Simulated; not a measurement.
# GdTiGe (I4/mmm): other levels of theory at one geometry, part 2 of 2

Aim: keep the cell of GdTiGe (I4/mmm) fixed and change the level of theory, to see how the gap, the moments and the pressure move.

DFT at several levels, plane waves, PAW. Earlier steps stand in the parts before.

### 3 PBE+U with U = 2 eV on Gd 4f

The input, input.yaml:

```yaml
crystal:
  lattice:
    - [-2.0365828163, 2.0365828163, 7.8353187728]
    - [2.0365828163, -2.0365828163, 7.8353187728]
    - [2.0365828163, 2.0365828163, -7.8353187728]
  atoms:
    - { symbol: Gd, position: [0.3247706226, 0.3247706226, 0.0], spin: 8.03 }
    - { symbol: Gd, position: [0.6752293774, 0.6752293774, 0.0], spin: 8.03 }
    - { symbol: Ti, position: [0.5, 0.0, 0.5] }
    - { symbol: Ti, position: [0.0, 0.5, 0.5] }
    - { symbol: Ge, position: [0.1194165643, 0.1194165643, 0.0] }
    - { symbol: Ge, position: [0.8805834357, 0.8805834357, 0.0] }
basis:
  ecutwfc: 420
  ecutrho_ratio: 4
kpoints:
  mp_grid: { grid: [8, 8, 8] }
hamiltonian:
  xc: pbe
  hubbard: { sites: [{ species: Gd, l: f, u_eff: 2.0 }] }
scf:
  occupations: { method: gaussian, width: 0.05 }
  lower_state_search: "off"
output:
  forces: true
  stress: true
  eigenvalues: true
  populations: true
  hubbard: { sites: [{ species: Gd, l: f }] }
  dos: { projected: true, de: 0.02 }
magnetization:
  spin_polarized: true
checkpoint:
  read: start.run
  write: ck
  compress: false
  write_wavefunctions: false
  write_every: 100000
```

start.run holds the state of a PBE+U run on this cell.

Launch:

```console
$ dft run input.yaml --threads 4 --pin off --max-ram 8192MiB --backend cpu --events-out ev --progress --plain --runs-dir out
```

What it wrote:

```text
Warning: checkpoint.read: the saved state's DFT+U term is not this run's: site 0 `u_ev`: saved 6, current 2. As far as this difference goes, the run starts from the state. It converges under its own deck, and can end on the saved state's solution where another lies lower in energy: compare its result with that of a run that reads no state
Warning: RAYON_NUM_THREADS=4 ignored (pool sized by the plan → 4); use --threads N
basis.fft_grid_basis auto: the FFT boxes are laid along the combinations [[1, 0, 1], [0, 1, 1], [0, 0, 1]] of the cell's own vectors, 4.073, 4.073 and 8.348 Å long. The dense box has 30×30×60 points. Along the cell's own vectors, as sized, it would have 60×60×60, 4.00 times as many. Of the 16 symmetry operations that the crystal satisfies within crystal.symmetry.tolerance (time reversal apart; of a slab, those that keep its plane) the dense box along the cell's own vectors carries 16, and the one as laid loses 12 of those. basis.fft_grid_basis: typed keeps the cell's own vectors: state it where this run's energies or levels are differenced outside the engine with another run's, or held beside a run that keeps those vectors.
Gd: projections on atomic orbitals take those of the free atom [Kr 4d10] 4f7 5s2 5p6 5d1 6s2, of charge +0.00 (hamiltonian.pseudopotentials.projection_atoms); the dataset's partial waves leave at most 2.5e-4 of an orbital's norm unspanned inside its sphere
Ti: projections on atomic orbitals take those of the free atom [Ne] 3s2 3p6 3d2 4s2, of charge +0.00 (hamiltonian.pseudopotentials.projection_atoms); the dataset's partial waves leave at most 4.1e-7 of an orbital's norm unspanned inside its sphere
Ge: projections on atomic orbitals take those of the free atom [Ar] 3d10 4s2 4p2, of charge +0.00 (hamiltonian.pseudopotentials.projection_atoms); the dataset's partial waves leave at most 1.2e-6 of an orbital's norm unspanned inside its sphere
Engine: dft, aarch64-unknown-linux-gnu
Pseudopotentials: kind: paw
Pseudopotential: Gd, paw, valence charge 18, recommended cutoff 420 eV (normal), Gd.paw
Pseudopotential: Ti, paw, valence charge 12, recommended cutoff 420 eV (normal), Ti.paw
Pseudopotential: Ge, paw, valence charge 14, recommended cutoff 420 eV (normal), Ge.paw
Functional definition: PBE
  parameter kappa = 0.804
  parameter beta = 0.06672455060314922
  exchange = pbe_x(kappa = kappa, mu = beta*pi^2/3)
  correlation = pbe_c(beta = beta)
Crystal: 6 atoms, lattice volume = 129.993 Å³
Basis set: ecut = 420 eV, 2511 PW (Γ), FFT grids on a1+a3, a2+a3, a3, exchange–correlation on 60×60×120 points (8 copies of the dense FFT grid, shifted against one another)
Bands: 63, of which v1, the nominal top of the filled ones, is band 44 counted from 1 (43 counted from 0)
Symmetry: 16 space group operations
Space group: I4/mmm (ITA 139), of the structure as read, at distance tolerance 5.1e-5 Å
Magnetic group: BNS 139.531 (UNI 1191), of the structure as read, at distance tolerance 5.1e-5 Å
k-points: 59 of 512
Non-local potential: Gd, projectors of the file, l = 0: 3, l = 1: 2, l = 2: 2, l = 3: 3
Non-local potential: Ti, projectors of the file, l = 0: 3, l = 1: 2, l = 2: 3, l = 3: 1
Non-local potential: Ge, projectors of the file, l = 0: 2, l = 1: 2, l = 2: 3, l = 3: 1
PAW form: soft (Blöchl's): semilocal exchange-correlation on the pseudo side does not see the compensation charge
PAW one-centre angular grid: Gd, 590 points (default); XC on 64 Gauss nodes
PAW one-centre angular grid: Ti, 590 points (default); XC on 64 Gauss nodes
PAW one-centre angular grid: Ge, 590 points (default); XC on 64 Gauss nodes
Initial density: read from a saved state, or passed on in memory by an earlier SCF of this step, an earlier step, the calling program or the single point that the run made first
Starting moments: Σ|m| = 16.06 μB on 2 of 6 sites; this step starts from the density that it was given
Initial wavefunctions: pseudopotential atomic-orbital guess
Functional: x = pbe(κ = 0.804, μ = 0.2195149727645171), c = pbe(β = 0.06672455060314922)
iter 1 solved again at ethr=1.08e-5 eV; its pass at ethr=3.10e-3 eV (dr2=9.50e-3 eV) is discarded
SCF iter   1: F=—  HF=-32257.729504 eV  |F-HF|=—  |Δ(HF+E_count)|=         —  Δρ=2.33e-3 (↑3.91e-4 ↓2.33e-3)  dr2=9.19e-3  dr2_m=2.01e-3  M=17.620 μB ∫|m|=17.869 μB  β_m=0.30  ethr=1.08e-5  ⟨swp⟩=2.0  Hψ=40565  notcnv=0
preconditioner: auto → Kerker (q_TF=auto, 2.557 Å⁻¹)  [metal: Δε(μ)=0.009 eV  Ē_g=14.789 eV  σ=0.050 eV  W_gap=0.10  n_scr=42 (ndim 8)  ℏωp=26.9 eV  f_vac=0.000  D(μ)=4.21/eV (n_scr^D=34)]
spin=Collinear: Kerker preconditioning applied to the charge; magnetization (m = ρ↑ − ρ↓) channel mixes plain (no charge-response kernel on spin).
SCF iter   2: F=—  HF=-32257.728312 eV  |F-HF|=—  |Δ(HF+E_count)|=   1.19e-3  Δρ=1.54e-3 (↑4.99e-4 ↓1.54e-3)  dr2=1.91e-3  dr2_m=1.20e-3  M=17.620 μB ∫|m|=17.868 μB  β_m=0.53  ethr=1.04e-5  ⟨swp⟩=2.0  Hψ=9658  notcnv=0
SCF iter   3: F=—  HF=-32257.728254 eV  |F-HF|=—  |Δ(HF+E_count)|=   5.79e-5  Δρ=5.58e-4 (↑1.32e-4 ↓5.58e-4)  dr2=8.37e-4  dr2_m=1.00e-4  M=17.621 μB ∫|m|=17.870 μB  β_m=0.56  ethr=2.17e-6  ⟨swp⟩=2.4  Hψ=11334  notcnv=0
SCF iter   4: F=—  HF=-32257.728136 eV  |F-HF|=—  |Δ(HF+E_count)|=   1.18e-4  Δρ=1.18e-4 (↑1.18e-4 ↓5.36e-5)  dr2=4.18e-5  dr2_m=4.32e-6  M=17.622 μB ∫|m|=17.871 μB  β_m=0.53  ethr=9.51e-7  ⟨swp⟩=2.1  Hψ=10525  notcnv=0
SCF iter   5: F=—  HF=-32257.728137 eV  |F-HF|=—  |Δ(HF+E_count)|=   1.72e-6  Δρ=5.22e-5 (↑5.20e-5 ↓5.22e-5)  dr2=1.13e-5  dr2_m=1.62e-6  M=17.623 μB ∫|m|=17.872 μB  β_m=0.76  ethr=4.75e-8  ⟨swp⟩=2.0  Hψ=12351  notcnv=0
SCF iter   6: F=—  HF=-32257.728144 eV  |F-HF|=—  |Δ(HF+E_count)|=   6.20e-6  Δρ=2.47e-5 (↑2.47e-5 ↓1.42e-5)  dr2=2.19e-6  dr2_m=2.53e-7  M=17.625 μB ∫|m|=17.874 μB  β_m=0.88  ethr=1.29e-8  ⟨swp⟩=2.1  Hψ=12404  notcnv=0
SCF iter   7: F=—  HF=-32257.728144 eV  |F-HF|=—  |Δ(HF+E_count)|=   2.18e-7  Δρ=1.04e-5 (↑1.04e-5 ↓6.48e-6)  dr2=2.75e-7  dr2_m=6.16e-8  M=17.626 μB ∫|m|=17.875 μB  β_m=0.91  ethr=2.49e-9  ⟨swp⟩=2.5  Hψ=12016  notcnv=0
SCF iter   8: F=-32257.728144 eV  HF=-32257.728144 eV  |F-HF|=5.78e-8  |Δ(HF+E_count)|=   8.89e-8  Δρ=4.91e-6 (↑4.91e-6 ↓4.40e-6)  dr2=2.75e-8  dr2_m=1.85e-8  M=17.626 μB ∫|m|=17.876 μB  ethr=1.14e-10  ⟨swp⟩=5.5  Hψ=25925  notcnv=0
the search or the solves at the SCF's close seem to have found levels that the self-consistency loop had missed (the run counts 1). By its estimate they hold under 1e-12 electrons; where the run keeps them, the occupations were computed again with them
SCF 1 converged in 8 iterations: F = -32257.728144 eV  dr2 = 2.75e-8
SCF converged after 8 iterations
Magnetization: 17.6260 μB (52.8130 up, 35.1870 down)
Absolute magnetization: 17.8713 μB (∫|ρ↑−ρ↓|, with the PAW one-centre terms)
Spin contamination: 0.0592 ħ² per cell (⟨S²⟩ above its minimum at these occupations)
Per-site moments (μB) at R_I (Å): [(7.272795095475519, 1.2416389382942772), (7.272795095475518, 1.2416389382942772), (0.7821612356372042, 1.1408857683878861), (0.7821612356372041, 1.1408857683878861), (-0.05540517392421978, 1.1408857683878861), (-0.055405173924219925, 1.1408857683878861)]
Free energy (F): -32257.728144 eV
Harris-Foulkes:  -32257.728144 eV  (|F-HF|=5.78e-8)
Internal energy: -32257.722906 eV  (E = F + TS)
E sigma→0 (E₀):  -32257.725525 eV
Entropy (-TS):   -0.005238 eV (-0.873 meV/atom)
Fermi energy:    12.895858 eV
--- Per-component energies (eV) ---
  E_band       = -535.584809
  E_kinetic    = 1580.548683
  E_local      = -10047.106560  (includes V_loc(G=0)·N_el)
  E_nonlocal   = 1423.888865
  E_hartree    = 4288.885239
  E_xc         = -817.548781
  E_vxc        = -885.456176  (∫ρ·V_xc dr)
  E_hubbard    = 0.087466  (on-site DFT+U / exact-exchange correction)
  E_vhub       = -13.888542  (the Hubbard potential's part of the band-sum identity)
  E_paw        = -19030.430122  (= ΣΔE_a)
  E_vpaw       = -1171.346506  (= ΣTr[D̂ρ^β])
  E_aug_tail   = 0.000849  (compensation charges beyond the density's cutoff)
  E_ewald      = -9656.048545
  E_smearing   = -0.005238  (= −TS)
  E_closure    = 0.000000  (closes the sum)
  Σ components = -32257.728144   (vs F -32257.728144, Δ=0.00e0)
--- Forces (eV/Å), atoms counted from 1 ---
  atom   1  Gd     0.00000000    -0.00000000     0.01217494
  atom   2  Gd     0.00000000     0.00000000    -0.01217494
  atom   3  Ti     0.00000000     0.00000000    -0.00000000
  atom   4  Ti     0.00000000     0.00000000    -0.00000000
  atom   5  Ge     0.00000000    -0.00000000     0.02156010
  atom   6  Ge     0.00000000     0.00000000    -0.02156010
  max |Σ_I F_I| component: 1.39e-17 eV/Å
--- Stress (GPa, compression-positive) ---
       -0.233597       0.000000       0.000000
        0.000000      -0.233597       0.000000
        0.000000       0.000000      -0.193862
  P = ⅓ Tr σ = -0.2204 GPa (-2.204 kbar)
--- Band table (eV; the first three rows and the last of 118) ---
  k-point 0 ↑: bands = ["-44.3139", "-44.2225", "-32.2011", "-32.1723", "-20.7202", "-20.7202", "-20.5840", "-20.4921", "-20.3638", "-20.3638", "-10.6971", "-10.6910", "-10.6910", "-10.6882", "-10.6877", "-10.6846", "-10.6846", "-10.6832", "-10.6804", "-10.6739", "-9.6743", "-9.6164", "-9.6164", "-9.5023", "-9.4882", "-9.4882", "3.3448", "4.6173", "7.0965", "7.1132", "7.1132", "7.1223", "7.1286", "7.1286", "7.1411", "7.1468", "7.1501", "7.1690", "7.1690", "7.1731", "7.1731", "7.1828", "8.2329", "10.4057", "11.1302", "11.1302", "11.2849", "11.4583", "11.7973", "12.3866", "12.4324", "12.5409", "12.5409", "13.9646", "13.9646", "15.1017", "15.1211", "15.1211", "15.1850", "15.3809", "15.5644", "16.0057", "16.2192"]
  k-point 1 ↑: bands = ["-44.3071", "-44.2291", "-32.1977", "-32.1731", "-20.7293", "-20.6666", "-20.5771", "-20.4986", "-20.4220", "-20.3580", "-10.6989", "-10.6975", "-10.6941", "-10.6924", "-10.6859", "-10.6848", "-10.6822", "-10.6821", "-10.6792", "-10.6741", "-9.6805", "-9.6356", "-9.6352", "-9.5035", "-9.4991", "-9.4816", "3.6073", "4.7577", "7.1023", "7.1111", "7.1191", "7.1199", "7.1280", "7.1330", "7.1388", "7.1469", "7.1482", "7.1684", "7.1692", "7.1724", "7.1748", "7.1803", "8.5245", "10.3808", "10.8281", "11.0060", "11.2711", "11.3197", "11.4941", "12.0026", "12.0214", "12.4412", "13.1860", "13.5133", "14.1499", "14.9713", "14.9753", "15.0726", "15.3036", "15.4302", "15.6562", "15.8072", "15.8854"]
  k-point 2 ↑: bands = ["-44.2907", "-44.2450", "-32.1897", "-32.1752", "-20.7540", "-20.5602", "-20.5579", "-20.5374", "-20.5142", "-20.3423", "-10.7083", "-10.7072", "-10.6944", "-10.6890", "-10.6887", "-10.6833", "-10.6823", "-10.6791", "-10.6770", "-10.6737", "-9.6916", "-9.6824", "-9.6543", "-9.5423", "-9.5264", "-9.4626", "4.2129", "4.9855", "7.1154", "7.1183", "7.1242", "7.1262", "7.1304", "7.1395", "7.1423", "7.1490", "7.1519", "7.1610", "7.1620", "7.1694", "7.1722", "7.1900", "9.2825", "9.9239", "10.2776", "10.2800", "10.9450", "11.1701", "11.6174", "12.1037", "12.2730", "12.2776", "12.3826", "13.1543", "14.4451", "14.7574", "14.7752", "14.7997", "15.0603", "15.5313", "15.6545", "16.0555", "16.4981"]
  k-point 58 ↓: bands = ["-43.6000", "-43.5113", "-28.9865", "-28.9504", "-19.9781", "-19.9781", "-19.9060", "-19.8136", "-19.6299", "-19.6299", "-10.6970", "-10.6967", "-10.6964", "-10.6964", "-10.6945", "-10.6945", "-10.6940", "-10.6929", "-10.6910", "-10.6903", "-7.2462", "-7.2122", "-7.2122", "-7.0616", "-7.0616", "-7.0603", "3.8278", "4.3370", "9.0843", "10.9449", "11.3705", "11.3705", "11.4751", "12.4487", "12.7197", "12.9754", "12.9754", "13.2632", "13.9867", "14.1992", "14.1992", "14.2280", "14.3840", "14.3997", "14.4557", "14.4557", "14.4982", "14.4982", "14.5170", "14.5468", "14.5468", "14.5527", "14.7979", "15.0780", "15.0780", "15.6385", "15.9749", "15.9928", "15.9928", "16.1284", "16.1325", "16.5861", "16.5861"]
Occupation matrices written to <dir>
--- Löwdin populations: 6 sites ---
  site symbol       q [e]    m [muB]
     0     Gd     17.7652     7.8215
     1     Gd     17.7652     7.8215
     2     Ti     11.4496     1.0184
     3     Ti     11.4496     1.0184
     4     Ge     14.6408    -0.0877
     5     Ge     14.6408    -0.0877
  spilling = 0.003282 (of n_electrons = 88.000000)
--- Occupation matrices: 2 shells (run DFT+U table (all-electron-ortho-atomic); ε = 1.87e-4) ---
  Gd0 f_4F: site group C4v (4mm)
  Gd0 f_4F up     Tr n = 6.9939  λ = 0.999 0.999 0.999 0.999 0.999 0.999 0.999  [7× z3 0.14 E(0.57)]
  Gd0 f_4F dn     Tr n = 0.0379  λ = 0.002 0.003 0.003 0.007 0.007 0.007 0.008  [z(x2-y2) 1.00 B1(1.00) | 2× xz2 0.42 E(1.00) | 3× xyz 0.33 E(0.67) | z3 1.00 A1(1.00)]
  Gd1 f_4F: site group C4v (4mm)
  Gd1 f_4F up     Tr n = 6.9939  λ = 0.999 0.999 0.999 0.999 0.999 0.999 0.999  [7× z3 0.14 E(0.57)]
  Gd1 f_4F dn     Tr n = 0.0379  λ = 0.002 0.003 0.003 0.007 0.007 0.007 0.008  [z(x2-y2) 1.00 B1(1.00) | 2× xz2 0.42 E(1.00) | 3× xyz 0.33 E(0.67) | z3 1.00 A1(1.00)]
  Tr n, λ and their labels are of the run-group-symmetrised matrices; stabiliser: 16 of 32 elements of G0×{1,Θ} (closed), max defect 2.8e-15 at τ = 4.0e-5
```

It took 28 s on 4 threads of Arm Neoverse V1, shared host; peak memory 1.3 GiB.

This gives: volume 21.666 Å³/atom, pressure -0.22 GPa, a metal on this mesh, moments in the atoms' spheres Gd 7.27; Ti 0.78; Ge -0.06 μB.

Counts of states by energy window, in eV from the Fermi level:

```csv
from,to,up,down,Gd 4f,Ti 3d,Gd 5d,Ge 4p
-7,-6,0.00,0.00,0.00,0.00,0.00,0.00
-6,-5,14.00,0.00,13.95,0.01,0.01,0.02
-5,-4,0.34,0.00,0.00,0.03,0.05,0.14
-4,-3,1.46,1.05,0.01,0.27,0.44,1.07
-3,-2,1.59,1.79,0.02,0.68,0.50,1.57
-2,-1,3.59,2.78,0.04,1.91,1.41,2.62
-1,0,3.70,1.41,0.03,2.44,1.54,0.67
0,1,1.53,3.79,0.21,2.98,1.52,0.27
1,2,3.95,15.43,13.01,4.11,1.62,0.23
```

Below -7 eV the file holds 4.0 more states, down to its end at -10 eV.

The projection uses the shells of the potentials' files: it has no valence p orbitals on Gd, Ti, so such weight is missing from the shares.

The shells' filling, with natural orbitals sorted by occupation:

```
         shell  channel  electrons  over 0.8  0.2 to 0.8  under 0.2
Gd 4f (atom 1)       up       6.99         7           0          0
Gd 4f (atom 1)     down       0.04         0           0          7
```

### 4 The ladder

The summary covers parts 1 to 2.

| level | mesh | gap on the mesh (eV) | pressure (GPa) | largest spin moment (μB) | time |
| --- | --- | --- | --- | --- | --- |
| PBE+U with U = 2 eV on Gd 4f | 8×8×8 | metal | -0.2 | 7.27 | 28 s* |
| PBE+U with U = 5 eV on Gd 4f | 8×8×8 | metal | -0.1 | 7.30 | 25 s* |
| PBE+U with U = 6 eV on Gd 4f | 8×8×8 | metal | -0.1 | 7.30 | 1.9 min* |

Times are on 4 threads of Arm Neoverse V1, shared host; some runs start from a saved state, which makes them quicker. * Includes bands or densities of states.

The pressure runs from -0.2 GPa (PBE+U with U = 2 eV on Gd 4f) to -0.1 GPa (PBE+U with U = 6 eV on Gd 4f); a negative pressure means that level wants a smaller cell, a positive one a larger cell. Every level gives a metal. Runs that start from the base's state can stay on it, so another U may have a lower state that wasn't reached. No level here includes spin–orbit coupling. Total energies of different levels have different zeros and can't be compared.
